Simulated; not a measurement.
## Polymorphs of CaP3

Theory: DFT PBE, scalar-relativistic, plane waves, PAW. All cells share a 420 eV cutoff and Γ-centred k meshes spaced at most about 0.3 Å⁻¹ (about 0.25 or finer for metals, 2π included). No spin polarisation.

Energies over the elements count from the elements' standard structures at the same level, with no fitted energy shifts. The references include black phosphorus.

Temperature and zero-point effects are left out. Larger cells and other orderings weren't all tried, so the list isn't exhaustive. No dispersion correction is applied, so the spacing and binding between layers, chains or molecules are poorly described (P6_3/mmc), and this can change margins and order among such cells. Kohn–Sham gaps at this level usually fall short of measured ones. In Cm, Fm-3m an odd number of electrons in the primitive cell allows no gap without spin; a larger cell or a magnetic state could open one. The reference form of P is held partly by dispersion forces, which this level lacks.

Invented guesses and database cells were relaxed alike, and ends that match in structure were merged. ΔE counts from the first row. Coordination counts P atoms around Ca (those within 1.25 times the shortest such distance or 1.15 times the sum of covalent radii; a plus sign parts nearer from farther groups). The ends were matched against large subsets of the Crystallography Open Database and the Materials Project, so a missing match doesn't prove that a structure is unreported.

```tsv
#	reached from	type and space group	atoms	Å³/atom	coordination	ΔE (meV/atom)	gap on mesh (eV)	in databases
1	a Materials Project cell	P-1 (No. 2)	8	20.3	Ca 9	0	0.08	Materials Project
2	GeP3 type (R-3m)	R-3m (No. 166)	8	25.3	Ca 9	104	0.78	no match
3	random cell without symmetry	Cm (No. 8)	4	24.2	Ca 9	238	0.00	no match
4	3-, 4-connected net, elements by coordination, guests in its cages	P4_2/mmc (No. 131)	8	19.8	Ca 8+4	350	0.00	no match
5	Ni3Sn (D0_19) type (P6_3/mmc)	P6_3/mmc (No. 194)	8	22.3	Ca 6	462	0.00	no match
6	CaAu3 type (Fm-3m)	BiF3 (D0_3), Fm-3m (No. 225)	4	18.8	Ca 8+6	825	0.00	no match
```

The lowest: Space group P-1 (No. 2), triclinic, a = 5.609 Å, b = 5.639 Å, c = 5.691 Å, α = 70.2°, β = 79.7°, γ = 74.6°. Around Ca lie 6 P at 2.91–3.08 Å and 3 P at 3.26–3.37 Å; P on its first site has 2 P at 2.20–2.24 Å and 3 Ca at 2.93–3.08 Å; around P on its second site lie 3 P at 2.20–2.27 Å, 1 Ca at 3.02 Å, 6 P at 3.37–3.53 Å and 1 Ca at 3.37 Å; P on its third site is surrounded by 2 P at 2.21–2.23 Å, 2 Ca at 2.91–3.00 Å and 2 Ca at 3.26–3.27 Å. Its energy over the elements is −0.659 eV/atom. A negative formation energy is needed for stability but isn't enough: competing phases decide. Materials Project cells can be hypothetical, and an observed structure of this formula, if there is one, may be missing.

```
CELL_PARAMETERS angstrom
5.60894 0.00000 0.00000
1.49426 5.43701 0.00000
1.02083 1.72336 5.32659
ATOMIC_POSITIONS crystal
Ca 0.67536 0.64293 0.64845
Ca 0.32464 0.35707 0.35155
P 0.59879 0.79981 0.10232
P 0.40121 0.20019 0.89768
P 0.00420 0.20014 0.99891
P 0.99580 0.79986 0.00109
P 0.12696 0.82126 0.60549
P 0.87304 0.17874 0.39451
```

The second: Space group R-3m (No. 166), trigonal, a = 7.864 Å, c = 11.324 Å. Ca has 6 P at 2.92–3.00 Å and 3 P at 3.26 Å; P is surrounded by 2 P at 2.19 Å, 2 Ca at 2.92–3.00 Å and 1 Ca at 3.26 Å. Counting P atoms around Ca, the first and the second both have Ca 9. The first holds P–P nets (shortest 2.20 Å); the second holds P–P units of three or more atoms (shortest 2.19 Å). Cells relaxed within their symmetry can be saddle points.

```yaml
crystal:
  lattice:
    - [3.93217, 2.27024, 3.77456]
    - [-3.93217, 2.27024, 3.77456]
    - [0.00000, -4.54048, 3.77456]
  atoms:
    - { symbol: Ca, position: [0.19682, 0.19682, 0.19682] }
    - { symbol: Ca, position: [0.80317, 0.80317, 0.80317] }
    - { symbol: P, position: [0.82228, 0.29223, 0.82228] }
    - { symbol: P, position: [0.82228, 0.82228, 0.29223] }
    - { symbol: P, position: [0.29223, 0.82228, 0.82228] }
    - { symbol: P, position: [0.17772, 0.70777, 0.17772] }
    - { symbol: P, position: [0.70777, 0.17772, 0.17772] }
    - { symbol: P, position: [0.17772, 0.17772, 0.70777] }
```

Some structure types and database cells were kept out of the candidates from the start, so a known form may be missing.
